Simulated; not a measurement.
A plane-wave DFT run (scalar-relativistic PAW potentials unless the input names others): input and command.

```yaml
crystal:
  lattice:
    - [0.0, 2.72, 2.72]
    - [2.72, 0.0, 2.72]
    - [2.72, 2.72, 0.0]
  atoms:
    - { symbol: Mn, position: [0.0, 0.0, 0.0], spin: 4.6 }
    - { symbol: Se, position: [0.5, 0.5, 0.5], spin: 0.11 }
basis:
  ecutwfc: "250 eV"
kpoints:
  mp_grid: { grid: [14, 14, 14] }
hamiltonian:
  xc: pbe
scf:
  occupations: { method: gaussian, width: 0.1 }
output:
  forces: true
  eigenvalues: true
  stress: true
magnetization:
  spin_polarized: true
```

```bash
dft run input.yaml --threads 1 --pin off --max-ram 2560MiB --backend cpu --events-out ev --progress --plain --runs-dir out
```

Abridged log:
```
Warning: basis.ecutwfc = 250 eV is below the records' recommended 420 eV, and the density's cutoff is lower with it unless basis.ecutrho_ratio is high enough to keep the records' density cutoff: compare with a run at a higher cutoff
Basis set: ecut = 250 eV, 339 PW (Γ), exchange–correlation on 40×40×40 points (8 copies of the dense FFT grid, shifted against one another)
Bands: 22, of which v1, the nominal top of the filled ones, is band 16 counted from 1 (15 counted from 0)
Symmetry: 48 space group operations
k-points: 104 of 2744
SCF iter   1: F=—  HF=-9367.664530 eV  |F-HF|=—  |Δ(HF+E_count)|=         —  Δρ=7.70e-2 (↑6.21e-2 ↓7.70e-2) dr2=8.84e0  dr2_m=4.57e-2  M=4.179 μB ∫|m|=4.183 μB  β_m=0.30  ethr=3.10e-3  ⟨swp⟩=3.9  Hψ=16785  notcnv=0
Mixer restart at iter 1: flushing history
spin=Collinear: Kerker preconditioning applied to the charge; magnetization (m = ρ↑ − ρ↓) channel mixes plain (no charge-response kernel on spin).
SCF iter   2: F=—  HF=-9367.166635 eV  |F-HF|=—  |Δ(HF+E_count)|=   4.98e-1  Δρ=4.18e-2 (↑3.09e-2 ↓4.18e-2) dr2=2.98e0  dr2_m=1.77e-2  M=4.307 μB ∫|m|=4.311 μB  β_m=0.47  ethr=3.10e-3  ⟨swp⟩=2.8  Hψ=10013  notcnv=0  defer=220
SCF iter   3: F=—  HF=-9366.760411 eV  |F-HF|=—  |Δ(HF+E_count)|=   4.06e-1  Δρ=1.00e-2 (↑1.00e-2 ↓9.01e-3) dr2=1.89e-1  dr2_m=1.15e-3  M=4.470 μB ∫|m|=4.475 μB  β_m=0.64  ethr=3.10e-3  ⟨swp⟩=2.2  Hψ=7795  notcnv=0  defer=222
SCF iter   4: F=—  HF=-9366.796353 eV  |F-HF|=—  |Δ(HF+E_count)|=   3.59e-2  Δρ=1.26e-2 (↑5.56e-3 ↓1.26e-2) dr2=4.74e-2  dr2_m=2.06e-2  M=4.679 μB ∫|m|=4.685 μB  β_m=0.82  ethr=6.10e-4  ⟨swp⟩=2.3  Hψ=7782  notcnv=0  defer=260
SCF iter   5: F=—  HF=-9366.880532 eV  |F-HF|=—  |Δ(HF+E_count)|=   8.42e-2  Δρ=5.78e-3 (↑3.81e-3 ↓5.78e-3) dr2=1.84e-2  dr2_m=6.10e-3  M=4.752 μB ∫|m|=4.758 μB  β_m=0.91  ethr=1.53e-4  ⟨swp⟩=2.1  Hψ=6558  notcnv=0  defer=260
SCF iter   6: F=—  HF=-9366.890725 eV  |F-HF|=—  |Δ(HF+E_count)|=   1.02e-2  Δρ=2.36e-3 (↑1.02e-3 ↓2.36e-3) dr2=1.67e-3  dr2_m=7.60e-4  M=4.771 μB ∫|m|=4.777 μB  β_m=0.83  ethr=5.93e-5  ⟨swp⟩=2.0  Hψ=9214  notcnv=0  defer=261
SCF iter   7: F=—  HF=-9366.889799 eV  |F-HF|=—  |Δ(HF+E_count)|=   9.27e-4  Δρ=4.58e-4 (↑4.37e-4 ↓4.58e-4) dr2=3.91e-4  dr2_m=8.11e-6  M=4.773 μB ∫|m|=4.779 μB  β_m=0.92  ethr=5.37e-6  ⟨swp⟩=2.0  Hψ=7404  notcnv=0  defer=256
SCF iter   8: F=—  HF=-9366.889894 eV  |F-HF|=—  |Δ(HF+E_count)|=   9.52e-5  Δρ=2.57e-4 (↑1.17e-4 ↓2.57e-4) dr2=4.46e-5  dr2_m=5.20e-6  M=4.771 μB ∫|m|=4.777 μB  β_m=0.96  ethr=1.26e-6  ⟨swp⟩=2.0  Hψ=5827  notcnv=0  defer=258
SCF iter   9: F=—  HF=-9366.889899 eV  |F-HF|=—  |Δ(HF+E_count)|=   4.81e-6  Δρ=1.13e-4 (↑5.38e-5 ↓1.13e-4) dr2=4.75e-6  dr2_m=2.12e-6  M=4.771 μB ∫|m|=4.777 μB  β_m=0.98  ethr=1.44e-7  ⟨swp⟩=2.0  Hψ=5602  notcnv=0  defer=259
SCF iter  10: F=—  HF=-9366.889900 eV  |F-HF|=—  |Δ(HF+E_count)|=   1.47e-6  Δρ=1.63e-5 (↑1.32e-5 ↓1.63e-5) dr2=3.64e-7  dr2_m=2.72e-9  M=4.771 μB ∫|m|=4.777 μB  β_m=0.97  ethr=1.53e-8  ⟨swp⟩=2.0  Hψ=5667  notcnv=0  defer=259
SCF iter  11: F=—  HF=-9366.889900 eV  |F-HF|=—  |Δ(HF+E_count)|=   4.47e-8  Δρ=3.93e-6 (↑3.93e-6 ↓2.99e-6) dr2=1.32e-8  dr2_m=2.21e-9  M=4.771 μB ∫|m|=4.777 μB  β_m=0.98  ethr=1.18e-9  ⟨swp⟩=2.1  Hψ=5717  notcnv=0  defer=259
SCF iter  12: F=-9366.889900 eV  HF=-9366.889900 eV  |F-HF|=3.30e-9  |Δ(HF+E_count)|=   5.40e-9  Δρ=2.75e-6 (↑1.01e-6 ↓2.75e-6) dr2=4.61e-9  dr2_m=8.69e-10  M=4.771 μB ∫|m|=4.777 μB  ethr=4.24e-11  ⟨swp⟩=3.2  Hψ=14360  notcnv=0
SCF 1 converged in 12 iterations: F = -9366.889900 eV  dr2 = 4.61e-9
SCF converged after 12 iterations
Magnetization: 4.7706 μB (17.8853 up, 13.1147 down)
Absolute magnetization: 4.7701 μB (∫|ρ↑−ρ↓|, with the PAW one-centre terms)
Spin contamination: 0.0320 ħ² per cell (⟨S²⟩ above its minimum at these occupations)
Per-site moments (μB) at R_I (Å): [(4.31476897, 1.122), (0.12703222, 1.122)]
Free energy (F): -9366.889900 eV
Harris-Foulkes:  -9366.889900 eV  (|F-HF|=3.30e-9)
Internal energy: -9366.885026 eV  (E = F + TS)
E sigma→0 (E₀):  -9366.887463 eV
Entropy (-TS):   -0.004874 eV (-2.437 meV/atom)
Fermi energy:    11.105271 eV
--- Forces (eV/Å), atoms counted from 1 ---
  atom   1  Mn     0.00000000     0.00000000     0.00000000
  atom   2  Se     0.00000000     0.00000000     0.00000000
--- Stress (GPa, compression-positive) ---
        0.173719       0.000000       0.000000
        0.000000       0.173719       0.000000
        0.000000       0.000000       0.173719
  P = ⅓ Tr σ = 0.1737 GPa (1.737 kbar)
```

Apart from outputs and empty bands, the input differs from a reference run on usual settings in basis.ecutwfc: 420 → "250 eV". The reference, at the same geometry (not necessarily relaxed), gave pressure -1.42 GPa, largest force 0.000 eV/Å, no gap on the mesh. This run converged in 12 SCF iterations (reference: 12) with an energy at zero smearing 829 meV/atom above the reference's, pressure 0.17 GPa, largest force 0.000 eV/Å, no gap on the mesh. Its cutoff is looser than usual, and the result moved.

Moments start parallel, and another magnetic order may lie lower. No Hubbard U is used, which oxides and halides of open 3d shells often need for their gap.

Time: 7.7 s on 1 thread of Arm Neoverse V1, on a shared host, peak memory 0.35 GiB.